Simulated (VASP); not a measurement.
# PtS (P4_2/mmc) in VASP: a series of runs

One crystal, PtS, is run at these levels: PBEsol; tasks: single point.

Program: VASP 6.6.1. These are calculated values, not measurements. Logs are shortened: lines on timing, memory, paths and dates and some standing lists are left out, and cuts for length are marked.

### 1 Starting point

The structure is tetragonal, space group P4_2/mmc (No. 131). Conventional cell: a = 3.494 Å, b = 3.494 Å, c = 6.116 Å, α = 90.00°, β = 90.00°, γ = 90.00°. Around Pt (site symmetry mmm) lie 4 S at 2.32 Å. S (site symmetry -4m2) has 4 Pt at 2.32 Å as nearest neighbours.

The cell comes from a database or a generator and needn't be the stable form of this composition.

### 2 Single point, PBEsol

Contents of INCAR:

```
PREC = Accurate
ENCUT = 400
EDIFF = 1E-6
ISMEAR = 0
SIGMA = 0.05
LREAL = F
LASPH = T
NELM = 100
ALGO = Normal
ISIF = 2
LWAVE = F
LCHARG = F
GGA = PS
NBANDS = 24
ADDGRID = F
```

Contents of KPOINTS:

```
Automatic mesh
0
Gamma
  2 2 1
```

Contents of POSCAR:

```
PtS
1.0
    3.4944617300      0.0000000000      0.0000000000
    0.0000000000      3.4944617300      0.0000000000
    0.0000000000      0.0000000000      6.1162938900
Pt S
2 2
Direct
    0.0000000000      0.5000000000      0.0000000000
    0.5000000000      0.0000000000      0.5000000000
    0.0000000000      0.0000000000      0.2500000000
    0.0000000000      0.0000000000      0.7500000000
```

Potentials or basis: VASP PAW PBE potentials, release 64 (Pt, S).

Launch:

```console
> cat potpaw_PBE.64/Pt/POTCAR potpaw_PBE.64/S/POTCAR > POTCAR
> mpirun -np 1 vasp_std > vasp.out
```

OUTCAR:

```text
PREC = Accurate
   ENCUT = 400
   EDIFF = 1E-6
   ISMEAR = 0
   LREAL = F
   LASPH = T
   NELM = 100
   ISIF = 2
   GGA = PS

 Found      3 irreducible k-points:

 Following reciprocal coordinates:
            Coordinates               Weight
  0.000000  0.000000  0.000000      1.000000
  0.500000  0.000000  0.000000      2.000000
  0.500000  0.500000  0.000000      1.000000
   k-points           NKPTS =      3   k-points in BZ     NKDIM =      3   number of bands    NBANDS=     24
   number of dos      NEDOS =    301   number of ions     NIONS =      4
   total plane-waves  NPLWV =  23040
   dimension x,y,z NGX =    24 NGY =   24 NGZ =   40
   dimension x,y,z NGXF=    48 NGYF=   48 NGZF=   80
   ions per type =               2   2
   NGX,Y,Z   is equivalent  to a cutoff of  11.42, 11.42, 10.87 a.u.
   NGXF,Y,Z  is equivalent  to a cutoff of  22.84, 22.84, 21.74 a.u.
 SYSTEM =  unknown system
   PREC   = accura    normal or accurate (medium, high low for compatibility)
   ISTART =      0    job   : 0-new  1-cont  2-samecut
   ICHARG =      2    charge: 1-file 2-atom 10-const
   ISPIN  =      1    spin polarized calculation?
   LNONCOLLINEAR =      F non collinear calculations
   LSORBIT =      F    spin-orbit coupling
   LASPH  =      T    aspherical Exc in radial PAW
   ENCUT  =  400.0 eV  29.40 Ry    5.42 a.u.   5.70  5.70  9.97*2*pi/ulx,y,z
   NELM   =    100;   NELMIN=  2; NELMDL= -5     # of ELM steps
   EDIFF  = 0.1E-05   stopping-criterion for ELM
   LREAL  =      F    real-space projection
   EDIFFG = 0.1E-04   stopping-criterion for IOM
   NSW    =      0    number of steps for IOM
   IBRION =     -1    ionic relax: 0-MD 1-quasi-New 2-CG
   NFREE  =      0    steps in history (QN), initial steepest desc. (CG)
   ISIF   =      2    stress and relaxation
   ISYM   =      2    0-nonsym 1-usesym 2-fastsym
   POTIM  = 0.5000    time-step for ionic-motion
   TEBEG  =    0.0;   TEEND  =   0.0 temperature during run
   PSTRESS=    0.0 pullay stress
   NELECT =      32.0000    total number of electrons
   NUPDOWN=      -1.0000    fix difference up-down
   EMIN   =  10.00;   EMAX   =-10.00  energy-range for DOS
   EFERMI =   0.00;   METHOD = LEGACY
   ISMEAR =     0;   SIGMA  =   0.05  broadening in eV -4-tet -1-fermi 0-gaus
   EFERMI_NEDOS =   21; number of points for ismear=-14 and -15
   IALGO  =     38    algorithm
   IMIX   =      4    mixing-type and parameters
     AMIX     =   0.40;   BMIX     =  1.00
     AMIX_MAG =   1.60;   BMIX_MAG =  1.00
  volume/ion in A,a.u.               =      18.67       126.00
  Fermi-wavevector in a.u.,A,eV,Ry     =   1.234171  2.332244 20.724081  1.523177
  Thomas-Fermi vector in A             =   2.368871
   LORBIT       =      0    0 simple, 1 ext, 2 COOP (PROOUT), +10 PAW based schemes
   GGA     = PS    functional components
   LHFCALC =     F    Hartree Fock is set to
   AEXX    =    0.0000 exact exchange contribution
   IVDW    =     0    specifies the selected vdW correction
   LEPSILON=     F    determine dielectric tensor
   LRPA    =     F    only Hartree local field effects (RPA)
 non-spin polarized calculation
 Gauss-broadening in eV      SIGMA  =   0.05
  energy-cutoff  :      400.00
  volume of cell :       74.69
 maximum number of plane-waves:      1364
 NGX is ok and might be reduce to    24
   NGX = 11   NGY = 11   NGZ = 19

 number of electron      31.9999989 magnetization

 Free energy of the ion-electron system (eV)
  ---------------------------------------------------
  ext. energy  EPLUGINS =         0.00000000
  ---------------------------------------------------
  free energy    TOTEN  =       -23.44203330 eV

  energy without entropy =      -23.44203305  energy(sigma->0) =      -23.44203318

 E-fermi :   6.9597     XC(G=0): -10.9683

 val. band max:        6.7893384352   @ k =   0.5000   0.5000   0.0000
 cond. band min:       7.1251664877   @ k =   0.5000   0.5000   0.0000
 fundamental gap:      0.3358280525
 Fermi energy:         6.9597306893

 k-point     1 :       0.0000    0.0000    0.0000
  band No.  band energies     occupation
      1      -8.7228      2.00000
      2      -6.5623      2.00000
      3      -2.1588      2.00000
      4       0.4346      2.00000
      5       0.4346      2.00000
      6       2.4300      2.00000
[... 16 lines left out ...]
     23      14.2434      0.00000
     24      14.2434      0.00000

 k-point     2 :       0.5000    0.0000    0.0000
  band No.  band energies     occupation
      1      -7.8415      2.00000
      2      -6.7826      2.00000
      3      -0.6985      2.00000
      4      -0.5116      2.00000
      5       0.6804      2.00000
      6       1.4028      2.00000
[... 16 lines left out ...]
     23      15.5435      0.00000
     24      16.1124      0.00000

 k-point     3 :       0.5000    0.5000    0.0000
  band No.  band energies     occupation
      1      -6.9724      2.00000
      2      -6.8304      2.00000
      3      -0.3934      2.00000
      4      -0.3934      2.00000
      5       0.6018      2.00000
      6       1.2714      2.00000
[... 16 lines left out ...]
     23      13.7928      0.00000
     24      16.0271      0.00000

------------------------ aborting loop because EDIFF is reached ----------------------------------------

  FORCE on cell =-STRESS in cart. coord.  units (eV):
  Direction    XX          YY          ZZ          XY          YZ          ZX
  --------------------------------------------------------------------------------------
  -------------------------------------------------------------------------------------
  Total        2.1126690      2.1126690     -3.1650364      0.0000000      0.0000000      0.0000000
  in kB       45.3203359     45.3203359    -67.8954017      0.0000000      0.0000000      0.0000000
  external PRESSURE =       7.5817567 kB  Pullay stress =       0.0000000 kB

 VOLUME and BASIS-vectors are now :
 -----------------------------------------------------------------------------
  energy-cutoff  :      400.00
  volume of cell :       74.69
      direct lattice vectors                 reciprocal lattice vectors
     3.494461730  0.000000000  0.000000000     0.286167106  0.000000000  0.000000000
     0.000000000  3.494461730  0.000000000     0.000000000  0.286167106  0.000000000
     0.000000000  0.000000000  6.116293890     0.000000000  0.000000000  0.163497703

 POSITION                                       TOTAL-FORCE (eV/Angst)
 -----------------------------------------------------------------------------------
      0.00000      1.74723      0.00000         0.000000      0.000000     -0.000000
      1.74723      0.00000      3.05815         0.000000      0.000000     -0.000000
      0.00000      0.00000      1.52907         0.000000     -0.000000     -0.000000
      0.00000      0.00000      4.58722        -0.000000      0.000000      0.000000
 -----------------------------------------------------------------------------------
    total drift:                                0.000000      0.000000     -0.000000

  FREE ENERGIE OF THE ION-ELECTRON SYSTEM (eV)
  ---------------------------------------------------
  free  energy   TOTEN  =       -23.4420333032 eV

  energy  without entropy=      -23.4420330515  energy(sigma->0) =      -23.44203318
```

Wall time 5.4 s (1 thread of Intel Xeon Platinum 8375C at 2.90GHz (Ice Lake), shared host); peak memory 0.15 GiB.

The run converged, but some of its settings lie outside the range that counts as converged, so its numbers aren't taken as properties of the crystal.

What came out:

| Item | Value |
| --- | --- |
| Free energy | -23.4420 eV |
| Pressure | 0.8 GPa |
| Band gap on the k mesh | 0.34 eV, direct |

Caveat: the k mesh is coarse (spacing up to 1.03 Å⁻¹), so the values aren't converged; the PAW data sets were made with another functional, which shifts forces and pressure a little; spin-orbit coupling is left out, which moves the levels of the heavy elements; an odd mesh through Γ misses points on the zone boundary, where band edges often lie.

### 3 Single point, PBEsol

INCAR, as its differences from that of step 2:

```diff
@@ -1,3 +1,3 @@
 PREC = Accurate
-ENCUT = 400
+ENCUT = 450
 EDIFF = 1E-6
```

KPOINTS is that of step 2.

POSCAR is that of step 2.

Potentials or basis: VASP PAW PBE potentials, release 64 (Pt, S).

Launch:

```console
> cat potpaw_PBE.64/Pt/POTCAR potpaw_PBE.64/S/POTCAR > POTCAR
> mpirun -np 1 vasp_std > vasp.out
```

It took 5.8 s on 1 thread of Intel Xeon Platinum 8375C at 2.90GHz (Ice Lake), shared host; peak memory 0.15 GiB.

The run converged, but some of its settings lie outside the range that counts as converged, so its numbers aren't taken as properties of the crystal.

What came out:

```yaml
Free_energy: -23.4428 eV
Pressure: 0.8 GPa
Band_gap_on_the_k_mesh: 0.34 eV, direct
```

Caveat: the k mesh is coarse (spacing up to 1.03 Å⁻¹), so the values aren't converged; the PAW data sets were made with another functional, which shifts forces and pressure a little; spin-orbit coupling is left out, which moves the levels of the heavy elements; an odd mesh through Γ misses points on the zone boundary, where band edges often lie.

### 4 Single point, PBEsol

INCAR, as its differences from that of step 3:

```diff
@@ -1,3 +1,3 @@
 PREC = Accurate
-ENCUT = 450
+ENCUT = 550
 EDIFF = 1E-6
```

KPOINTS is that of step 3.

POSCAR is that of step 3.

Potentials or basis: VASP PAW PBE potentials, release 64 (Pt, S).

Launch:

```console
> cat potpaw_PBE.64/Pt/POTCAR potpaw_PBE.64/S/POTCAR > POTCAR
> mpirun -np 1 vasp_std > vasp.out
```

OUTCAR:

```text
PREC = Accurate
   ENCUT = 550
   EDIFF = 1E-6
   ISMEAR = 0
   LREAL = F
   LASPH = T
   NELM = 100
   ISIF = 2
   GGA = PS

 Found      3 irreducible k-points:

 Following reciprocal coordinates:
            Coordinates               Weight
  0.000000  0.000000  0.000000      1.000000
  0.500000  0.000000  0.000000      2.000000
  0.500000  0.500000  0.000000      1.000000
   k-points           NKPTS =      3   k-points in BZ     NKDIM =      3   number of bands    NBANDS=     24
   number of dos      NEDOS =    301   number of ions     NIONS =      4
   total plane-waves  NPLWV =  37632
   dimension x,y,z NGX =    28 NGY =   28 NGZ =   48
   dimension x,y,z NGXF=    56 NGYF=   56 NGZF=   96
   ions per type =               2   2
   NGX,Y,Z   is equivalent  to a cutoff of  13.32, 13.32, 13.05 a.u.
   NGXF,Y,Z  is equivalent  to a cutoff of  26.64, 26.64, 26.09 a.u.
 SYSTEM =  unknown system
   PREC   = accura    normal or accurate (medium, high low for compatibility)
   ISTART =      0    job   : 0-new  1-cont  2-samecut
   ICHARG =      2    charge: 1-file 2-atom 10-const
   ISPIN  =      1    spin polarized calculation?
   LNONCOLLINEAR =      F non collinear calculations
   LSORBIT =      F    spin-orbit coupling
   LASPH  =      T    aspherical Exc in radial PAW
[... 53 lines left out ...]

 val. band max:        6.7887603535   @ k =   0.5000   0.5000   0.0000
 cond. band min:       7.1246951371   @ k =   0.5000   0.5000   0.0000
 fundamental gap:      0.3359347836
 Fermi energy:         6.9592051593

 k-point     1 :       0.0000    0.0000    0.0000
  band No.  band energies     occupation
      1      -8.7229      2.00000
      2      -6.5625      2.00000
      3      -2.1592      2.00000
      4       0.4341      2.00000
      5       0.4341      2.00000
      6       2.4297      2.00000
[... 70 lines left out ...]
     23      13.7921      0.00000
     24      16.0264      0.00000

------------------------ aborting loop because EDIFF is reached ----------------------------------------

  FORCE on cell =-STRESS in cart. coord.  units (eV):
  Direction    XX          YY          ZZ          XY          YZ          ZX
  --------------------------------------------------------------------------------------
  -------------------------------------------------------------------------------------
  Total        2.1196091      2.1196091     -3.1498918      0.0000000      0.0000000      0.0000000
  in kB       45.4692131     45.4692131    -67.5705250      0.0000000      0.0000000      0.0000000
  external PRESSURE =       7.7893004 kB  Pullay stress =       0.0000000 kB

 VOLUME and BASIS-vectors are now :
 -----------------------------------------------------------------------------
  energy-cutoff  :      550.00
  volume of cell :       74.69
      direct lattice vectors                 reciprocal lattice vectors
     3.494461730  0.000000000  0.000000000     0.286167106  0.000000000  0.000000000
     0.000000000  3.494461730  0.000000000     0.000000000  0.286167106  0.000000000
     0.000000000  0.000000000  6.116293890     0.000000000  0.000000000  0.163497703

 POSITION                                       TOTAL-FORCE (eV/Angst)
 -----------------------------------------------------------------------------------
      0.00000      1.74723      0.00000         0.000000      0.000000      0.000000
      1.74723      0.00000      3.05815         0.000000      0.000000      0.000000
      0.00000      0.00000      1.52907        -0.000000     -0.000000     -0.000000
      0.00000      0.00000      4.58722         0.000000      0.000000     -0.000000
 -----------------------------------------------------------------------------------
    total drift:                                0.000000      0.000000      0.000000

  FREE ENERGIE OF THE ION-ELECTRON SYSTEM (eV)
  ---------------------------------------------------
  free  energy   TOTEN  =       -23.4429480329 eV

  energy  without entropy=      -23.4429477830  energy(sigma->0) =      -23.44294791
```

It took 7.9 s on 1 thread of Intel Xeon Platinum 8375C at 2.90GHz (Ice Lake), shared host; peak memory 0.18 GiB.

These settings aren't checked as converged: the numbers below hold their error.

What came out:

```
Free energy            : -23.4429 eV
Pressure               : 0.8 GPa
Band gap on the k mesh : 0.34 eV, direct
```

Caveat: the k mesh is coarse (spacing up to 1.03 Å⁻¹), so the values aren't converged; the PAW data sets were made with another functional, which shifts forces and pressure a little; spin-orbit coupling is left out, which moves the levels of the heavy elements; an odd mesh through Γ misses points on the zone boundary, where band edges often lie.

### 5 The reference run

An earlier run on the cell as given: functional PBE; potentials or basis VASP PAW PBE potentials, release 64 (Pt, S); cutoff 520 eV; k mesh 8 × 8 × 5; occupations fermi-dirac, width 0.05 eV; no spin polarisation.

* Pressure: 2.3 GPa
* Band gap on the k mesh: 0.40 eV, direct
